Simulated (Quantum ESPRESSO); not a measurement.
# Y2C (I4/mmm) in Quantum ESPRESSO: single point with optB86b-vdW

Aim: the single point of Y2C with optB86b-vdW.

All numbers are computed with Quantum ESPRESSO 7.5; they aren't measurements. Logs are shortened: lines on timing, memory, paths and dates and some standing lists are left out, and cuts for length are marked.

### Step 1. The crystal as given

Symmetry: I4/mmm, No. 139, tetragonal system. The conventional cell has a = 4.356 Å, b = 4.356 Å, c = 15.370 Å, α = 90.00°, β = 90.00°, γ = 90.00°. Around Y (site symmetry mmm) lie 4 C at 3.04 Å and 8 Y at 3.08 to 3.41 Å. Y (site symmetry 4mm) is surrounded by 5 C at 2.94 to 3.12 Å. Around C (site symmetry 4mm) lie 9 Y at 2.94 to 3.12 Å.

The cell was built by a generator and needn't be a form met in nature.

### Step 2. Single point, optB86b-vdW

The input, pw.in:

```
&CONTROL
  calculation = 'scf'
  prefix = 'pwscf'
  outdir = './tmp'
  pseudo_dir = './pseudo'
  tprnfor = .true.
  tstress = .true.
  disk_io = 'low'
/
&SYSTEM
  ibrav = 0
  A = 8.27933187
  nat = 6
  ntyp = 2
  ecutwfc = 45
  ecutrho = 360
  nbnd = 36
  input_dft = 'vdw-df-ob86'
  occupations = 'smearing'
  smearing = 'fd'
  degauss = 0.00999582
/
&ELECTRONS
  conv_thr = 1d-05
  electron_maxstep = 120
  mixing_beta = 0.5
  diagonalization = 'rmm-davidson'
  mixing_ndim = 4
/
ATOMIC_SPECIES
Y     88.9058 y_pbe_v1.4.uspp.F.UPF
C     12.0110 c_pbe_v1.2.uspp.F.UPF
CELL_PARAMETERS alat
  -0.2630355884    0.2630355884    0.9282373398
   0.2630355884   -0.2630355884    0.9282373398
   0.2630355884    0.2630355884   -0.9282373398
ATOMIC_POSITIONS alat
Y      0.0000000000    0.2630355884    0.0000000000
Y      0.2630355884    0.0000000000    0.0000000000
Y      0.0000000000    0.0000000000    0.6107801696
Y      0.0000000000    0.0000000000    1.2456945100
C      0.0000000000    0.0000000000    0.2561935058
C      0.0000000000    0.0000000000    1.6002811737
K_POINTS automatic
9 9 9 0 0 0
```

The input, pp_density.in:

```
&INPUTPP
  prefix = 'pwscf'
  outdir = './tmp'
  filplot = 'density.dat'
  plot_num = 0
/
&PLOT
  nfile = 1
  filepp(1) = 'density.dat'
  iflag = 3
  output_format = 6
  fileout = 'density.cube'
/
```

The input, pp_potential.in:

```
&INPUTPP
  prefix = 'pwscf'
  outdir = './tmp'
  filplot = 'potential.dat'
  plot_num = 11
/
&PLOT
  nfile = 1
  filepp(1) = 'potential.dat'
  iflag = 3
  output_format = 6
  fileout = 'potential.cube'
/
```

Potentials or basis: GBRV 1.5 PBE.

The run is started by

```
OMP_NUM_THREADS=1 pw.x -in pw.in > pw.out
OMP_NUM_THREADS=1 pp.x -in pp_density.in > pp_density.out
OMP_NUM_THREADS=1 pp.x -in pp_potential.in > pp_potential.out
```

pw.out:

```text
This program is part of the open-source Quantum ESPRESSO suite
     for quantum simulation of materials; please cite
         "P. Giannozzi et al., J. Phys.:Condens. Matter 21 395502 (2009);
         "P. Giannozzi et al., J. Phys.:Condens. Matter 29 465901 (2017);
         "P. Giannozzi et al., J. Chem. Phys. 152 154105 (2020);
     in publications or presentations arising from this work. More details at

     IMPORTANT: XC functional enforced from input :
     Exchange-correlation= VDW-DF-OB86
                           (   1   4  24   0   1   0   0)
     Any further DFT definition will be discarded
     Please, verify this is what you really want

     Message from routine setup:
     using ibrav=0 with symmetry is DISCOURAGED, use correct ibrav instead

     G-vector sticks info
     --------------------
     sticks:   dense  smooth     PW     G-vecs:    dense   smooth      PW
     Sum        4857    2427    743               113395    40247    6835

     Using Slab Decomposition

     bravais-lattice index     =            0
     lattice parameter (alat)  =      15.6457  a.u.
     unit-cell volume          =     983.8537 (a.u.)^3
     number of atoms/cell      =            6
     number of atomic types    =            2
     number of electrons       =        52.00
     number of Kohn-Sham states=           36
     kinetic-energy cutoff     =      45.0000  Ry
     charge density cutoff     =     360.0000  Ry
     scf convergence threshold =      1.0E-05
     mixing beta               =       0.5000
     number of iterations used =            4  plain     mixing
     Exchange-correlation= VDW-DF-OB86
                           (   1   4  24   0   1   0   0)

     celldm(1)=  15.645670  celldm(2)=   0.000000  celldm(3)=   0.000000
     celldm(4)=   0.000000  celldm(5)=   0.000000  celldm(6)=   0.000000

     crystal axes: (cart. coord. in units of alat)
               a(1) = (  -0.263036   0.263036   0.928237 )
               a(2) = (   0.263036  -0.263036   0.928237 )
               a(3) = (   0.263036   0.263036  -0.928237 )

     reciprocal axes: (cart. coord. in units 2 pi/alat)
               b(1) = (  0.000000  1.900883  0.538655 )
               b(2) = (  1.900883  0.000000  0.538655 )
               b(3) = (  1.900883  1.900883  0.000000 )

     PseudoPot. # 1 for Y  read from file:
     y_pbe_v1.4.uspp.F.UPF
     Pseudo is Ultrasoft + core correction, Zval = 11.0
     Generated by new atomic code, or converted to UPF format
     Using radial grid of  885 points,  6 beta functions with:
                l(1) =   0
                l(2) =   0
                l(3) =   1
                l(4) =   1
                l(5) =   2
                l(6) =   2
     Q(r) pseudized with  8 coefficients,  rinner =    1.200   1.200   1.200
                                                       1.200   1.200

     PseudoPot. # 2 for C  read from file:
     c_pbe_v1.2.uspp.F.UPF
     Pseudo is Ultrasoft + core correction, Zval =  4.0
     Generated by new atomic code, or converted to UPF format
     Using radial grid of  721 points,  4 beta functions with:
                l(1) =   0
                l(2) =   0
                l(3) =   1
                l(4) =   1
     Q(r) pseudized with  8 coefficients,  rinner =    1.100   1.100   1.100

     atomic species   valence    mass     pseudopotential
     Y                11.00    88.90580     Y ( 1.00)
     C                 4.00    12.01100     C ( 1.00)

     16 Sym. Ops., with inversion, found

   Cartesian axes

     site n.     atom                  positions (alat units)
         1        Y      tau(   1) = (   0.0000000   0.2630356   0.0000000  )
         2        Y      tau(   2) = (   0.2630356   0.0000000   0.0000000  )
         3        Y      tau(   3) = (   0.0000000   0.0000000   0.6107802  )
         4        Y      tau(   4) = (   0.0000000   0.0000000   1.2456945  )
         5        C      tau(   5) = (   0.0000000   0.0000000   0.2561935  )
         6        C      tau(   6) = (   0.0000000   0.0000000   1.6002812  )

     number of k points=    75  Fermi-Dirac smearing, width (Ry)=  0.0100
                       cart. coord. in units 2pi/alat
        k(    1) = (   0.0000000   0.0000000   0.0000000), wk =   0.0027435
        k(    2) = (   0.2112093   0.2112093   0.0000000), wk =   0.0109739
        k(    3) = (   0.4224185   0.4224185   0.0000000), wk =   0.0109739
        k(    4) = (   0.6336278   0.6336278   0.0000000), wk =   0.0109739
        k(    5) = (   0.8448371   0.8448371   0.0000000), wk =   0.0109739
        k(    6) = (   0.2112093   0.0000000   0.0598506), wk =   0.0219479
[... 67 lines left out ...]
        k(   74) = (  -0.0000000  -0.0000000   0.4788047), wk =   0.0054870
        k(   75) = (   0.0000000   1.6896742  -0.0000000), wk =   0.0109739

     Dense  grid:   113395 G-vectors     FFT dimensions: (  96,  96,  96)

     Smooth grid:    40247 G-vectors     FFT dimensions: (  72,  72,  72)

     Check: negative core charge=   -0.000001

     Initial potential from superposition of free atoms

     starting charge      51.9820, renormalised to      52.0000

     %%%%%%%%%%%%%%%%%%%%%%%%%%%%%%%%%%%%%%%%%%%%%%%%%%%%%%%%%%%%%%%%%%%%%%%%
     %                                                                      %
     % You are using vdW-DF, which was implemented by the Thonhauser group. %
     % Please cite the following two papers that made this development      %
     % possible and the two reviews that describe the various versions:     %
     %                                                                      %
     %   T. Thonhauser et al., PRL 115, 136402 (2015).                      %
     %   T. Thonhauser et al., PRB 76, 125112 (2007).                       %
     %   K. Berland et al., Rep. Prog. Phys. 78, 066501 (2015).             %
     %   D.C. Langreth et al., J. Phys.: Condens. Matter 21, 084203 (2009). %
     %                                                                      %
     % If you are calculating stress with vdW-DF, please also cite:         %
     %                                                                      %
     %   R. Sabatini et al., J. Phys.: Condens. Matter 24, 424209 (2012).   %
     %                                                                      %
     %%%%%%%%%%%%%%%%%%%%%%%%%%%%%%%%%%%%%%%%%%%%%%%%%%%%%%%%%%%%%%%%%%%%%%%%

     %%%%%%%%%%%%%%%%%%%%%%%%%%%%%%%%%%%%%%%%%%%%%%%%%%%%%%%%%%%%%%%%%%%%%%%%
     %                                                                      %
     %  vdW-DF NEWS:                                                        %
     %                                                                      %
     %  * vdW-DF3 is now available. DOI: 10.1021/acs.jctc.0c00471           %
     %    use with input_dft = 'vdW-DF3-opt1' or 'vdW-DF3-opt2'             %
     %                                                                      %
     %  * Unscreened and range-separated hybrid vdW-DF-cx functionals       %
     %    DOI: 10.1063/1.4986522 and 10.1088/1361-648X/ac2ad2               %
     %    use with input_dft = 'vdW-DF-cx0'    and 'vdW-DF-ahcx'            %
     %  * Unscreened and range-separated hybrid vdW-DF2-b86r functionals    %
     %    DOI: 10.1063/1.4986522 and DOI: 10.1103/PhysRevX.12.041003        %
     %    use with input_dft = 'vdW-DF2-br0' and 'vdW-DF2-ahbr'             %
     %                                                                      %
     %%%%%%%%%%%%%%%%%%%%%%%%%%%%%%%%%%%%%%%%%%%%%%%%%%%%%%%%%%%%%%%%%%%%%%%%

     Starting wfcs are   60 randomized atomic wfcs

     Self-consistent Calculation

     iteration #  1     ecut=    45.00 Ry     beta= 0.50
     Davidson diagonalization with overlap
     ethr =  1.00E-02,  avg # of iterations =  2.0

     total energy              =    -393.38992204 Ry
     estimated scf accuracy    <       1.34235953 Ry

     iteration #  2     ecut=    45.00 Ry     beta= 0.50
     Davidson diagonalization with overlap
     ethr =  2.58E-03,  avg # of iterations =  4.9

     total energy              =    -393.36603211 Ry
     estimated scf accuracy    <       4.36178011 Ry

     iteration #  3     ecut=    45.00 Ry     beta= 0.50
     RMM-DIIS diagonalization
     ethr =  2.58E-03,  avg # of iterations =  2.9

     total energy              =    -393.89214597 Ry
     estimated scf accuracy    <       0.74964161 Ry

     iteration #  4     ecut=    45.00 Ry     beta= 0.50
     RMM-DIIS diagonalization
     ethr =  1.44E-03,  avg # of iterations =  2.7

     total energy              =    -393.98328525 Ry
     estimated scf accuracy    <       0.03708115 Ry

     iteration #  5     ecut=    45.00 Ry     beta= 0.50
     Davidson diagonalization with overlap
     c_bands:  1 eigenvalues not converged
     c_bands:  2 eigenvalues not converged
     ethr =  7.13E-05,  avg # of iterations =  8.0
[... 32 lines left out ...]
     iteration # 10     ecut=    45.00 Ry     beta= 0.50
     Davidson diagonalization with overlap
     c_bands:  2 eigenvalues not converged
     c_bands:  1 eigenvalues not converged
     c_bands:  1 eigenvalues not converged
     c_bands:  1 eigenvalues not converged
     c_bands:  1 eigenvalues not converged
     c_bands:  1 eigenvalues not converged
     c_bands:  1 eigenvalues not converged
     c_bands:  2 eigenvalues not converged
     c_bands:  1 eigenvalues not converged
     ethr =  2.67E-08,  avg # of iterations = 11.2

     total energy              =    -394.00221409 Ry
     estimated scf accuracy    <       0.00002535 Ry

     iteration # 11     ecut=    45.00 Ry     beta= 0.50
     RMM-DIIS diagonalization
     ethr =  2.67E-08,  avg # of iterations =  2.6

     total energy              =    -394.00221201 Ry
     estimated scf accuracy    <       0.00001154 Ry

     iteration # 12     ecut=    45.00 Ry     beta= 0.50
     RMM-DIIS diagonalization
     ethr =  2.22E-08,  avg # of iterations =  2.7

     End of self-consistent calculation

          k = 0.0000 0.0000 0.0000 (  5039 PWs)   bands (ev):

   -34.0138 -33.9995 -33.3326 -33.0813 -13.9750 -13.9518 -13.9518 -13.9498
   -13.9498 -13.9471 -13.7025 -13.7025 -13.2466 -13.0607 -12.7849 -12.7849
     0.2804   0.8810   6.0576   6.3727   7.9431   7.9431   8.3586   8.7600
     8.8598   8.8598   9.2960   9.7401   9.7694   9.9683   9.9683  10.0456
    11.4109  11.6810  12.3576  12.6438

          k = 0.2112 0.2112 0.0000 (  5015 PWs)   bands (ev):

   -34.0125 -33.9998 -33.3180 -33.0960 -14.0014 -13.9986 -13.9610 -13.9320
   -13.9187 -13.9108 -13.7192 -13.6066 -13.2389 -13.0729 -12.9244 -12.7726
     0.3889   0.9055   6.2688   6.5486   7.6845   7.9184   8.1755   8.2592
     8.3526   9.0551   9.2487   9.6522   9.8681  10.3821  10.3949  10.5945
    11.5861  12.0438  12.4920  12.6107

          k = 0.4224 0.4224 0.0000 (  4996 PWs)   bands (ev):

   -34.0092 -34.0008 -33.2808 -33.1332 -14.0542 -14.0083 -13.9842 -13.9189
   -13.9096 -13.8878 -13.7568 -13.3233 -13.2543 -13.2162 -13.1032 -12.7408
     0.6387   0.9292   6.7001   6.8379   7.3415   7.7320   7.8545   7.8802
     7.9925   9.1971   9.4012   9.6001   9.9389  11.1678  11.1864  11.2108
    11.8623  12.0659  12.3108  12.3346

          k = 0.6336 0.6336 0.0000 (  5012 PWs)   bands (ev):

   -34.0055 -34.0019 -33.2378 -33.1749 -14.0972 -14.0110 -13.9935 -13.9509
   -13.9187 -13.8829 -13.8289 -13.5501 -13.1847 -13.1368 -12.9719 -12.7010
     0.8644   0.8846   6.7740   7.2399   7.3373   7.3394   7.8123   7.8224
     8.4398   8.7093   9.6123   9.8852  10.0151  10.4726  11.7025  11.9070
    11.9212  12.1410  12.2163  12.2743
[... 547 lines left out ...]
   -34.0092 -34.0019 -33.2976 -33.1166 -13.9972 -13.9840 -13.9781 -13.9426
   -13.9306 -13.9099 -13.6993 -13.4897 -13.2303 -13.0894 -13.0717 -12.7943
     0.7035   0.7613   6.2139   6.6829   7.4055   7.7845   7.8195   8.1972
     8.4465   9.3467   9.8549   9.9647  10.1324  10.5410  10.6620  10.9373
    11.4211  11.5157  11.8185  12.1324

          k =-0.0000-0.0000 0.4788 (  5047 PWs)   bands (ev):

   -34.0118 -34.0015 -33.3325 -33.0813 -14.0303 -13.9934 -13.9934 -13.8991
   -13.8991 -13.8782 -13.7115 -13.7115 -13.2614 -13.0607 -12.7851 -12.7851
     0.4960   0.6556   5.8322   6.9680   7.6563   7.7920   7.7920   8.7738
     8.8373   8.9775   8.9775   9.8245  10.5858  10.6614  10.6676  10.6676
    11.3544  11.3544  11.4359  11.4904

          k = 0.0000 1.6897-0.0000 (  5024 PWs)   bands (ev):

   -34.0112 -34.0016 -33.3250 -33.0889 -14.0237 -13.9908 -13.9878 -13.9098
   -13.8993 -13.8899 -13.6896 -13.6862 -13.2547 -13.0669 -12.8198 -12.8164
     0.5580   0.6678   5.9282   7.1263   7.1530   7.7809   8.2127   8.2486
     8.6731   9.1113   9.3509   9.9074  10.4771  10.7284  10.7416  10.7590
    10.8958  11.0296  11.7186  11.8886

     the Fermi energy is     9.3461 ev

!    total energy              =    -394.00221364 Ry
     estimated scf accuracy    <       0.00000034 Ry
     smearing contrib. (-TS)   =      -0.02147818 Ry
     internal energy E=F+TS    =    -393.98073546 Ry

     The total energy is F=E-TS. E is the sum of the following terms:
     one-electron contribution =     -85.96974251 Ry
     hartree contribution      =      58.57390668 Ry
     xc contribution           =    -116.01093382 Ry
     ewald contribution        =    -250.57396582 Ry

     convergence has been achieved in  12 iterations

     Forces acting on atoms (cartesian axes, Ry/au):

     atom    1 type  1   force =     0.00000000    0.00000000    0.00000000
     atom    2 type  1   force =     0.00000000    0.00000000    0.00000000
     atom    3 type  1   force =     0.00000000   -0.00000000   -0.07119616
     atom    4 type  1   force =    -0.00000000   -0.00000000    0.07119616
     atom    5 type  2   force =     0.00000000    0.00000000   -0.02403739
     atom    6 type  2   force =    -0.00000000   -0.00000000    0.02403739

     Total force =     0.106270     Total SCF correction =     0.000950

     Computing stress (Cartesian axis) and pressure

          total   stress  (Ry/bohr**3)                   (kbar)     P=     -132.69
  -0.00088602  -0.00000000  -0.00000000         -130.34       -0.00       -0.00
  -0.00000000  -0.00088602  -0.00000000           -0.00     -130.34       -0.00
  -0.00000000   0.00000000  -0.00093389           -0.00        0.00     -137.38

=------------------------------------------------------------------------------=
   JOB DONE.
=------------------------------------------------------------------------------=
```

Wall time 18 min (1 thread of Intel Xeon Platinum 8488C (Sapphire Rapids), shared host); peak memory 0.93 GiB.

These settings aren't checked as converged (typed here: conv_thr = 1e-05; diagonalization = rmm-davidson; mixing_ndim = 4): the numbers below hold their error.

What came out:

```
Free energy            : -5360.6732 eV
Pressure               : -13.3 GPa
Largest force          : 1.831 eV/Å
Band gap on the k mesh : none (metal or under the smearing width)
```

Caveat: the potentials were made for another functional, which shifts forces and pressure.

### Step 3. For comparison

An earlier run on the cell as given: functional PBE; potentials or basis SSSP 1.3 efficiency PBE; cutoff 748 eV; density cutoff 5987 eV; k mesh 9 × 9 × 9; occupations fermi-dirac, width 0.05 eV; no spin polarisation.

- Pressure: -11.8 GPa
- Largest force: 1.884 eV/Å
- Band gap on the k mesh: none (metal or under the smearing width)
